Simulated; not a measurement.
# CeSb (Fm-3m): notebook

Runs on CeSb. Level: PBEsol+U. Tasks: band structure.

Everything below comes from runs of the program. Logs are shortened: lines on timing, memory, paths and dates and some standing lists are left out, and cuts for length are marked.

### 1 Starting point

It takes space group Fm-3m (No. 225, cubic). Conventional cell: a = 6.399 Å, b = 6.399 Å, c = 6.399 Å, α = 90.00°, β = 90.00°, γ = 90.00°. Ce (site symmetry m-3m) has 6 Sb at 3.20 Å as nearest neighbours. Around Sb (site symmetry m-3m) lie 6 Ce at 3.20 Å.

### 2 Band structure, PBEsol+U, collinear spin, ferromagnetic start

input.yaml reads:

```yaml
crystal:
  lattice:
    - [0.0, 3.1995, 3.1995]
    - [3.1995, 0.0, 3.1995]
    - [3.1995, 3.1995, 0.0]
  atoms:
    - { symbol: Ce, position: [0.0, 0.0, 0.0], spin: 1.0 }
    - { symbol: Sb, position: [0.5, 0.5, 0.5] }
hamiltonian:
  xc: pbesol
  pseudopotentials: { kind: paw }
  hubbard: { sites: [{ species: Ce, l: f, u_eff: 3.0 }] }
magnetization:
  spin_polarized: true
kpoints:
  mp_grid: { grid: [7, 7, 7] }
  band_path:
    path:
      - [[0.0, 0.0, 0.0], [0.5, 0.0, 0.5], [0.5, 0.25, 0.75], [0.375, 0.375, 0.75], [0.0, 0.0, 0.0], [0.5, 0.5, 0.5], [0.625, 0.25, 0.625], [0.5, 0.25, 0.75], [0.5, 0.5, 0.5], [0.375, 0.375, 0.75]]
      - [[0.625, 0.25, 0.625], [0.5, 0.0, 0.5]]
    npoints: 14
scf:
  occupations: { method: fermi_dirac, width: 0.05 }
  n_extra_bands: 6
output:
  forces: true
  stress: true
  eigenvalues: true
  fatbands: false
```

Potentials or basis: built-in PAW.

Run with:

```console
$ dft run input.yaml --threads 2 --pin off --max-ram 5632MiB --backend cpu --events-out ev --progress --plain --runs-dir out
```

Standard output:

```text
Warning: RAYON_NUM_THREADS=2 ignored (pool sized by the plan → 2); use --threads N
Ce: projections on atomic orbitals take those of the free atom [Kr 4d10] 4f1 5s2 5p6 5d1 6s2, of charge +0.00 (hamiltonian.pseudopotentials.projection_atoms); the dataset's partial waves leave at most 1.4e-5 of an orbital's norm unspanned inside its sphere
Sb: projections on atomic orbitals take those of the free atom [Kr] 4d10 5s2 5p3, of charge +0.00 (hamiltonian.pseudopotentials.projection_atoms); the dataset's partial waves leave at most 3.6e-6 of an orbital's norm unspanned inside its sphere
scf.n_extra_bands = 6 over 14 filled bands (N_el = 27.0): the run solves 20 bands
Engine: dft, aarch64-unknown-linux-gnu
Pseudopotentials: kind: paw
Pseudopotential: Ce, paw, valence charge 12, recommended cutoff 420 eV (normal), Ce.paw
Pseudopotential: Sb, paw, valence charge 15, recommended cutoff 420 eV (normal), Sb.paw
Functional definition: PBEsol
  exchange = pbesol_x
  correlation = pbesol_c
Crystal: 2 atoms, lattice volume = 65.505 Å³
Basis set: ecut = 420 eV, 1243 PW (Γ), exchange–correlation on 64×64×64 points (8 copies of the dense FFT grid, shifted against one another)
Bands: 27, of which v1, the nominal top of the filled ones, is band 14 counted from 1 (13 counted from 0)
Symmetry: 48 space group operations
Space group: Fm-3m (ITA 225), of the structure as read, at distance tolerance 4.0e-5 Å
Magnetic group: BNS 225.116 (UNI 1618), of the structure as read, at distance tolerance 4.0e-5 Å
k-points: 20 of 343
Non-local potential: Ce, projectors of the file, l = 0: 3, l = 1: 2, l = 2: 2, l = 3: 3
Non-local potential: Sb, projectors of the file, l = 0: 2, l = 1: 2, l = 2: 2, l = 3: 2
PAW form: soft (Blöchl's): semilocal exchange-correlation on the pseudo side does not see the compensation charge
PAW frozen core: Ce, regenerated for the run's functional, and the local potential with it (the file was generated under x = pbe(κ = 0.804, μ = 0.2195149727645171), c = pbe(β = 0.06672455060314922))
PAW frozen core: Sb, regenerated for the run's functional, and the local potential with it (the file was generated under x = pbe(κ = 0.804, μ = 0.2195149727645171), c = pbe(β = 0.06672455060314922))
PAW one-centre angular grid: Ce, 590 points (default); XC on 64 Gauss nodes
PAW one-centre angular grid: Sb, 590 points (default); XC on 64 Gauss nodes
Initial density: superposition of atomic densities (chi_scale 0.1, normalization cell, long waves kept (reshape's long-wave potential 0.00 eV rms))
Initial wavefunctions: pseudopotential atomic-orbital guess
Functional: x = pbesol(κ = 0.804, μ = 0.12345679012345678), c = pbesol(β = 0.046)
SCF iter   1: F=—  HF=-12895.199695 eV  |F-HF|=—  |Δ(HF+E_count)|=         —  Δρ=7.47e-2 (↑2.91e-2 ↓7.47e-2)  dr2=2.08e0  dr2_m=4.59e-1  M=0.946 μB ∫|m|=0.987 μB  β_m=0.30  ethr=3.10e-3  ⟨swp⟩=6.0  Hψ=5135  notcnv=0  defer=7
preconditioner: auto → Kerker (q_TF=auto, 2.354 Å⁻¹)  [metal: Δε(μ)=0.111 eV  Ē_g=7.247 eV  σ=0.050 eV  W_gap=0.46  n_scr=14 (ndim 8)  ℏωp=13.8 eV  f_vac=0.001  D(μ)=0.45/eV (n_scr^D=0)]
spin=Collinear: Kerker preconditioning applied to the charge; magnetization (m = ρ↑ − ρ↓) channel mixes plain (no charge-response kernel on spin).
SCF iter   2: F=—  HF=-12894.665861 eV  |F-HF|=—  |Δ(HF+E_count)|=   5.34e-1  Δρ=5.36e-2 (↑1.90e-2 ↓5.36e-2)  dr2=9.28e-1  dr2_m=2.63e-1  M=0.956 μB ∫|m|=1.009 μB  β_m=0.61  ethr=3.10e-3  ⟨swp⟩=2.5  Hψ=2115  notcnv=0
preconditioner: auto → none  [insulator: Δε(μ)=0.116 eV  Ē_g=6.831 eV  σ=0.050 eV  W_gap=0.52  n_scr=14 (ndim 8)  ℏωp=13.8 eV  f_vac=0.002  D(μ)=0.94/eV (n_scr^D=0)  ε∞_Penn≈5.1]
SCF iter   3: F=—  HF=-12894.396444 eV  |F-HF|=—  |Δ(HF+E_count)|=   2.69e-1  Δρ=4.49e-3 (↑3.47e-3 ↓4.49e-3)  dr2=6.14e-3  dr2_m=3.69e-3  M=0.991 μB ∫|m|=1.045 μB  β_m=0.72  ethr=3.10e-3  ⟨swp⟩=2.7  Hψ=2322  notcnv=0
SCF iter   4: F=—  HF=-12894.414314 eV  |F-HF|=—  |Δ(HF+E_count)|=   1.79e-2  Δρ=1.42e-3 (↑1.42e-3 ↓5.51e-4)  dr2=2.01e-3  dr2_m=1.99e-4  M=0.991 μB ∫|m|=1.050 μB  β_m=0.79  ethr=2.28e-5  ⟨swp⟩=2.3  Hψ=2275  notcnv=0
SCF iter   5: F=—  HF=-12894.416902 eV  |F-HF|=—  |Δ(HF+E_count)|=   2.59e-3  Δρ=5.13e-4 (↑5.13e-4 ↓3.92e-4)  dr2=8.41e-4  dr2_m=3.55e-5  M=0.991 μB ∫|m|=1.050 μB  β_m=0.67  ethr=7.44e-6  ⟨swp⟩=2.0  Hψ=2165  notcnv=0
SCF iter   6: F=—  HF=-12894.417195 eV  |F-HF|=—  |Δ(HF+E_count)|=   2.93e-4  Δρ=4.74e-4 (↑4.74e-4 ↓8.94e-5)  dr2=2.51e-4  dr2_m=2.91e-5  M=0.993 μB ∫|m|=1.051 μB  β_m=0.69  ethr=3.11e-6  ⟨swp⟩=2.6  Hψ=1698  notcnv=0
Bands: 20, of which v1, the nominal top of the filled ones, is band 14 counted from 1 (13 counted from 0)
Initial density: handed on by an earlier stage of this run
SCF iter   1: F=—  HF=-12894.400799 eV  |F-HF|=—  |Δ(HF+E_count)|=         —  Δρ=1.67e-2 (↑1.67e-2 ↓4.60e-4)  dr2=4.35e-2  dr2_m=4.36e-2  M=0.971 μB ∫|m|=1.127 μB  ethr=3.70e-6  ⟨swp⟩=9.0  Hψ=5305  notcnv=0
preconditioner: auto → Kerker (q_TF=auto, 2.354 Å⁻¹)  [metal: Δε(μ)=0.141 eV  Ē_g=8.913 eV  σ=0.050 eV  W_gap=0.48  n_scr=14 (ndim 8)  ℏωp=17.8 eV  f_vac=0.002  D(μ)=0.45/eV (n_scr^D=0)]
spin=Collinear: Kerker preconditioning applied to the charge; magnetization (m = ρ↑ − ρ↓) channel mixes plain (no charge-response kernel on spin).
SCF iter   2: F=—  HF=-12894.433712 eV  |F-HF|=—  |Δ(HF+E_count)|=   3.29e-2  Δρ=2.86e-3 (↑2.86e-3 ↓1.89e-3)  dr2=3.43e-2  dr2_m=4.73e-4  M=1.008 μB ∫|m|=1.087 μB  β_m=0.30  ethr=3.70e-6  ⟨swp⟩=3.7  Hψ=2714  notcnv=0
preconditioner: auto → none  [insulator: Δε(μ)=0.223 eV  Ē_g=11.036 eV  σ=0.050 eV  W_gap=0.64  n_scr=14 (ndim 8)  ℏωp=17.8 eV  f_vac=0.002  D(μ)=0.27/eV (n_scr^D=0)  ε∞_Penn≈3.6]
SCF iter   3: F=—  HF=-12894.423336 eV  |F-HF|=—  |Δ(HF+E_count)|=   1.04e-2  Δρ=8.52e-4 (↑8.52e-4 ↓8.30e-4)  dr2=1.05e-3  dr2_m=2.41e-4  M=1.011 μB ∫|m|=1.087 μB  β_m=0.33  ethr=3.70e-6  ⟨swp⟩=3.0  Hψ=1965  notcnv=0  defer=2
SCF iter   4: F=—  HF=-12894.423299 eV  |F-HF|=—  |Δ(HF+E_count)|=   3.70e-5  Δρ=5.87e-4 (↑4.60e-4 ↓5.87e-4)  dr2=1.17e-4  dr2_m=1.18e-4  M=1.012 μB ∫|m|=1.085 μB  β_m=0.61  ethr=3.70e-6  ⟨swp⟩=1.8  Hψ=1124  notcnv=0  defer=3
SCF iter   5: F=—  HF=-12894.423488 eV  |F-HF|=—  |Δ(HF+E_count)|=   1.89e-4  Δρ=1.00e-4 (↑8.06e-5 ↓1.00e-4)  dr2=7.47e-7  dr2_m=4.75e-6  M=1.013 μB ∫|m|=1.080 μB  β_m=0.76  ethr=4.35e-7  ⟨swp⟩=2.0  Hψ=1304  notcnv=0  defer=3
SCF iter   6: F=—  HF=-12894.423499 eV  |F-HF|=—  |Δ(HF+E_count)|=   1.12e-5  Δρ=2.31e-5 (↑2.31e-5 ↓1.52e-5)  dr2=4.01e-7  dr2_m=1.49e-7  M=1.013 μB ∫|m|=1.078 μB  β_m=0.76  ethr=3.70e-10  ⟨swp⟩=8.6  Hψ=4757  notcnv=0
iter 7 did not close the SCF: its close was put off for a magnetic moment that had not settled (scf_convergence_deferred on its scf_iter line)
SCF iter   7: F=-12894.423499 eV  HF=-12894.423499 eV  |F-HF|=6.94e-9  |Δ(HF+E_count)|=   2.59e-7  Δρ=8.00e-6 (↑7.00e-6 ↓8.00e-6)  dr2=5.45e-8  dr2_m=2.10e-8  M=1.013 μB ∫|m|=1.078 μB  β_m=0.72  ethr=3.70e-10  ⟨swp⟩=4.0  Hψ=3759  notcnv=0
SCF iter   8: F=-12894.423499 eV  HF=-12894.423499 eV  |F-HF|=6.00e-9  |Δ(HF+E_count)|=   4.95e-8  Δρ=2.36e-6 (↑1.80e-6 ↓2.36e-6)  dr2=1.40e-9  dr2_m=2.31e-9  M=1.013 μB ∫|m|=1.077 μB  ethr=2.02e-10  ⟨swp⟩=3.0  Hψ=2959  notcnv=0
SCF 1 converged in 8 iterations: F = -12894.423499 eV  dr2 = 1.40e-9
Symmetry: 8 space group operations
k-points: 52 of 343
Initial density: read from a saved state, or passed on in memory by an earlier SCF of this step, an earlier step, the calling program or the single point that the run made first
Starting moments: Σ|m| = 1 μB on 1 of 2 sites; this step starts from the density that it was given
iter 1 solved again at ethr=1.42e-10 eV; its pass at ethr=3.70e-6 eV (dr2=3.85e-8 eV) is discarded
SCF iter   1: F=—  HF=-12894.423499 eV  |F-HF|=—  |Δ(HF+E_count)|=         —  Δρ=2.36e-6 (↑1.81e-6 ↓2.36e-6)  dr2=1.40e-9  dr2_m=2.31e-9  M=1.013 μB ∫|m|=1.077 μB  ethr=1.42e-10  ⟨swp⟩=1.7  Hψ=24512  notcnv=0
preconditioner: auto → Kerker (q_TF=auto, 2.354 Å⁻¹)  [metal: Δε(μ)=0.133 eV  Ē_g=10.907 eV  σ=0.050 eV  W_gap=0.49  n_scr=14 (ndim 8)  ℏωp=17.8 eV  f_vac=0.002  D(μ)=0.29/eV (n_scr^D=0)]
spin=Collinear: Kerker preconditioning applied to the charge; magnetization (m = ρ↑ − ρ↓) channel mixes plain (no charge-response kernel on spin).
SCF iter   2: F=—  HF=-12894.423498 eV  |F-HF|=—  |Δ(HF+E_count)|=   1.06e-6  Δρ=2.75e-4 (↑2.75e-4 ↓1.94e-4)  dr2=1.05e-4  dr2_m=1.26e-5  M=1.013 μB ∫|m|=1.078 μB  ethr=3.70e-6  ⟨swp⟩=1.1  Hψ=12540  notcnv=0
SCF iter   3: F=—  HF=-12894.423503 eV  |F-HF|=—  |Δ(HF+E_count)|=   4.35e-6  Δρ=1.35e-4 (↑1.35e-4 ↓9.66e-5)  dr2=4.56e-5  dr2_m=5.17e-7  M=1.013 μB ∫|m|=1.078 μB  ethr=6.65e-7  ⟨swp⟩=1.0  Hψ=6572  notcnv=0
SCF iter   4: F=—  HF=-12894.423487 eV  |F-HF|=—  |Δ(HF+E_count)|=   1.58e-5  Δρ=2.07e-5 (↑2.07e-5 ↓1.26e-5)  dr2=7.62e-7  dr2_m=3.16e-8  M=1.013 μB ∫|m|=1.078 μB  ethr=2.06e-7  ⟨swp⟩=1.3  Hψ=4640  notcnv=0
an SCF along what the orbitals of the run's state read of its open shells (or to have them read: on a GPU, or by another smearing), with 40 of the crystal's symmetry operations given up (52 k-points in place of 20), reached no lower state that the run goes on to. This is no proof of a minimum
NSCF: frozen V_eff on 142 k-points
SCF converged after 14 iterations (6 of them in the search for the orbital order of the open f shells)
Magnetization: 1.0134 μB (14.0067 up, 12.9933 down)
Absolute magnetization: 1.0589 μB (∫|ρ↑−ρ↓|, with the PAW one-centre terms)
Spin contamination: 0.0042 ħ² per cell (⟨S²⟩ above its minimum at these occupations)
Per-site moments (μB) at R_I (Å): [(0.9913265185733693, 1.3197937499999999), (-0.012578797277017537, 1.3197937499999999)]
Free energy (F): -12894.423499 eV
Harris-Foulkes:  -12894.423499 eV  (|F-HF|=6.00e-9)
Internal energy: -12894.421052 eV  (E = F + TS)
E sigma→0 (E₀):  -12894.422276 eV
Entropy (-TS):   -0.002447 eV (-1.224 meV/atom)
Fermi energy:    10.230835 eV
--- Per-component energies (eV) ---
  E_band       = -198.110796
  E_kinetic    = 575.180088
  E_local      = -2115.746282  (includes V_loc(G=0)·N_el)
  E_nonlocal   = 330.668438
  E_hartree    = 909.728091
  E_xc         = -357.494489
  E_vxc        = -341.595748  (∫ρ·V_xc dr)
  E_hubbard    = 0.172436  (on-site DFT+U / exact-exchange correction)
  E_vhub       = -1.313476  (the Hubbard potential's part of the band-sum identity)
  E_paw        = -9892.546125  (= ΣΔE_a)
  E_vpaw       = -464.760484  (= ΣTr[D̂ρ^β])
  E_aug_tail   = -0.000002  (compensation charges beyond the density's cutoff)
  E_ewald      = -2344.941360
  E_core_change = 0.558153  (= ΣΔE_core)
  E_smearing   = -0.002447  (= −TS)
  E_closure    = -0.000000  (closes the sum)
  Σ components = -12894.423499   (vs F -12894.423499, Δ=0.00e0)
--- Forces (eV/Å), atoms counted from 1 ---
  atom   1  Ce    -0.00000000     0.00000000    -0.00000000
  atom   2  Sb     0.00000000     0.00000000     0.00000000
  max |Σ_I F_I| component: 5.82e-29 eV/Å
--- Stress (GPa, compression-positive) ---
       -0.153915      -0.000000      -0.000000
       -0.000000      -0.153915      -0.000000
        0.000000      -0.000000      -0.153915
  P = ⅓ Tr σ = -0.1539 GPa (-1.539 kbar)
--- Band table (eV; the first three rows and the last of 40) ---
  k-point 0 ↑: bands = ["-24.2574", "-17.4063", "-17.4063", "-17.3745", "-17.3745", "-17.3745", "-6.9553", "-6.9553", "-6.9553", "1.0942", "9.0368", "10.5503", "10.5503", "10.5503", "11.3702", "11.3702", "11.3702", "12.1184", "12.1184", "12.6742"]
  k-point 1 ↑: bands = ["-24.2544", "-17.4068", "-17.4068", "-17.3744", "-17.3741", "-17.3741", "-7.0165", "-6.9558", "-6.9558", "1.3167", "9.0387", "9.4828", "9.8645", "9.8645", "11.6080", "11.6330", "11.6330", "12.2727", "12.2727", "12.6757"]
  k-point 2 ↑: bands = ["-24.2476", "-17.4079", "-17.4079", "-17.3741", "-17.3733", "-17.3733", "-7.1481", "-6.9568", "-6.9568", "1.8706", "7.9449", "9.0278", "9.0278", "9.1158", "11.8417", "12.1309", "12.1309", "12.3564", "12.3564", "12.6792"]
  k-point 19 ↓: bands = ["-23.7832", "-17.4097", "-17.4036", "-17.3762", "-17.3752", "-17.3735", "-6.7884", "-6.7871", "-6.6858", "2.0873", "8.1822", "8.6964", "8.9096", "12.0297", "12.5413", "12.8496", "12.8514", "12.8607", "13.0163", "13.3494"]
Occupation matrices written to <dir>
```

Wall time 24 s (2 threads of Arm Neoverse V2, shared host); peak memory 0.66 GiB.

Results:

```yaml
Free_energy: -12894.4235 eV
Pressure: -0.2 GPa
Band_gap_on_the_k_mesh: none (metal or under the smearing width)
Net_moment: 1.01 μB per cell
Absolute_moment: 1.06 μB per cell
Site_moments: Ce +0.99; Sb -0.01 μB
```

Levels at the corners of the path, in eV from the Fermi level:
Spin up:
```tsv
point	band 12	band 13	band 14	band 15	band 16	band 17
Γ	0.32	0.32	0.32	1.14	1.14	1.14
X	-1.02	-0.42	-0.26	-0.26	2.02	2.14
W	-1.55	-1.55	-1.02	1.75	1.75	2.07
K	-1.66	-1.05	-1.02	1.01	1.98	2.08
Γ	0.32	0.32	0.32	1.14	1.14	1.14
L	-1.72	-1.72	-1.07	1.91	2.06	2.06
U	-1.66	-1.05	-1.02	1.01	1.98	2.08
W	-1.55	-1.55	-1.02	1.75	1.75	2.07
L	-1.72	-1.72	-1.07	1.91	2.06	2.06
K	-1.66	-1.05	-1.02	1.01	1.98	2.08
U	-1.66	-1.05	-1.02	1.01	1.98	2.08
X	-1.02	-0.42	-0.26	-0.26	2.02	2.14
```
Spin down:
```
point  band 9  band 10  band 11  band 12  band 13  band 14  band 15  band 16  band 17  band 18
    Γ  -16.84    -9.13     0.44     0.44     0.44     1.32     1.32     1.32     1.91     1.91
    X  -16.94    -8.48    -1.63    -0.28    -0.20    -0.20     2.58     2.65     2.65     2.66
    W  -16.95    -8.17    -1.83    -1.48    -1.48     2.10     2.10     2.62     2.63     2.63
    K  -16.90    -8.19    -1.94    -1.60    -1.03     1.18     2.52     2.60     2.62     2.63
    Γ  -16.84    -9.13     0.44     0.44     0.44     1.32     1.32     1.32     1.91     1.91
    L  -16.84    -7.71    -3.39    -1.71    -1.71     2.32     2.58     2.58     2.67     2.67
    U  -16.90    -8.19    -1.94    -1.60    -1.03     1.18     2.52     2.60     2.62     2.63
    W  -16.95    -8.17    -1.83    -1.48    -1.48     2.10     2.10     2.62     2.63     2.63
    L  -16.84    -7.71    -3.39    -1.71    -1.71     2.32     2.58     2.58     2.67     2.67
    K  -16.90    -8.19    -1.94    -1.60    -1.03     1.18     2.52     2.60     2.62     2.63
    U  -16.90    -8.19    -1.94    -1.60    -1.03     1.18     2.52     2.60     2.62     2.63
    X  -16.94    -8.48    -1.63    -0.28    -0.20    -0.20     2.58     2.65     2.65     2.66
```

Eigenvalues of the final occupation matrices:
```csv
site,spin,trace,eigenvalues
site 1,1,1.06,0.01 0.01 0.01 0.02 0.02 0.02 0.99
site 1,2,0.05,0.00 0.00 0.00 0.00 0.01 0.01 0.01
```

Caveat: the magnetic or orbital state may not be the lowest; spin-orbit coupling is left out, which moves the levels of the heavy elements; the PAW data sets come from PBE, with cores solved anew for the run's functional, which leaves a small shift of forces and pressure. The state reached can hang on the start; a lower one may exist.

### 3 Band structure, PBEsol+U, collinear spin, ferromagnetic start

Changes to input.yaml since step 2:

```diff
@@ -11,3 +11,3 @@
   pseudopotentials: { kind: paw }
-  hubbard: { sites: [{ species: Ce, l: f, u_eff: 3.0 }] }
+  hubbard: { sites: [{ species: Ce, l: f, u_eff: 4.0 }] }
 magnetization:
@@ -28,2 +28,2 @@
   eigenvalues: true
-  fatbands: false
+  fatbands: true
```

Potentials or basis: built-in PAW.

Run with:

```console
$ dft run input.yaml --threads 2 --pin off --max-ram 5632MiB --backend cpu --events-out ev --progress --plain --runs-dir out
```

It took 27 s on 2 threads of Arm Neoverse V2, shared host; peak memory 0.65 GiB.

The run converged. Its results:

- Free energy: -12894.3726 eV
- Pressure: -0.1 GPa
- Band gap on the k mesh: none (metal or under the smearing width)
- Net moment: 1.02 μB per cell
- Absolute moment: 1.06 μB per cell
- Site moments: Ce +0.99; Sb -0.01 μB

Levels at the corners of the path, in eV from the Fermi level:
Spin up:
| point | band 12 | band 13 | band 14 | band 15 | band 16 | band 17 |
| --- | --- | --- | --- | --- | --- | --- |
| Γ | 0.41 | 0.41 | 0.41 | 1.10 | 1.10 | 1.10 |
| X | -1.63 | -0.46 | -0.25 | -0.25 | 2.41 | 2.53 |
| W | -1.63 | -1.58 | -1.58 | 1.97 | 1.97 | 2.45 |
| K | -1.71 | -1.61 | -1.07 | 1.04 | 2.36 | 2.46 |
| Γ | 0.41 | 0.41 | 0.41 | 1.10 | 1.10 | 1.10 |
| L | -1.75 | -1.75 | -1.68 | 2.26 | 2.45 | 2.45 |
| U | -1.71 | -1.61 | -1.07 | 1.04 | 2.36 | 2.46 |
| W | -1.63 | -1.58 | -1.58 | 1.97 | 1.97 | 2.45 |
| L | -1.75 | -1.75 | -1.68 | 2.26 | 2.45 | 2.45 |
| K | -1.71 | -1.61 | -1.07 | 1.04 | 2.36 | 2.46 |
| U | -1.71 | -1.61 | -1.07 | 1.04 | 2.36 | 2.46 |
| X | -1.63 | -0.46 | -0.25 | -0.25 | 2.41 | 2.53 |
Spin down:
```csv
point,band 9,band 10,band 11,band 12,band 13,band 14,band 15,band 16,band 17,band 18
Γ,-16.91,-9.15,0.50,0.50,0.50,1.28,1.28,1.28,1.87,1.87
X,-17.00,-8.50,-1.66,-0.31,-0.19,-0.19,2.82,2.96,3.04,3.04
W,-17.01,-8.20,-1.85,-1.51,-1.51,2.25,2.25,3.00,3.02,3.02
K,-16.97,-8.22,-1.96,-1.63,-1.05,1.20,2.89,2.95,2.99,3.01
Γ,-16.91,-9.15,0.50,0.50,0.50,1.28,1.28,1.28,1.87,1.87
L,-16.91,-7.73,-3.42,-1.74,-1.74,2.63,2.97,2.97,3.06,3.06
U,-16.97,-8.22,-1.96,-1.63,-1.05,1.20,2.89,2.95,2.99,3.01
W,-17.01,-8.20,-1.85,-1.51,-1.51,2.25,2.25,3.00,3.02,3.02
L,-16.91,-7.73,-3.42,-1.74,-1.74,2.63,2.97,2.97,3.06,3.06
K,-16.97,-8.22,-1.96,-1.63,-1.05,1.20,2.89,2.95,2.99,3.01
U,-16.97,-8.22,-1.96,-1.63,-1.05,1.20,2.89,2.95,2.99,3.01
X,-17.00,-8.50,-1.66,-0.31,-0.19,-0.19,2.82,2.96,3.04,3.04
```

Eigenvalues of the final occupation matrices:
| site | spin | trace | eigenvalues |
| --- | --- | --- | --- |
| site 1 | 1 | 1.05 | 0.00 0.00 0.00 0.01 0.01 0.01 1.00 |
| site 1 | 2 | 0.04 | 0.00 0.00 0.00 0.00 0.01 0.01 0.01 |

Caveat: the magnetic or orbital state may not be the lowest; spin-orbit coupling is left out, which moves the levels of the heavy elements; the PAW data sets come from PBE, with cores solved anew for the run's functional, which leaves a small shift of forces and pressure. The state reached can hang on the start; a lower one may exist.

(Part 1 of 2 ends here.)
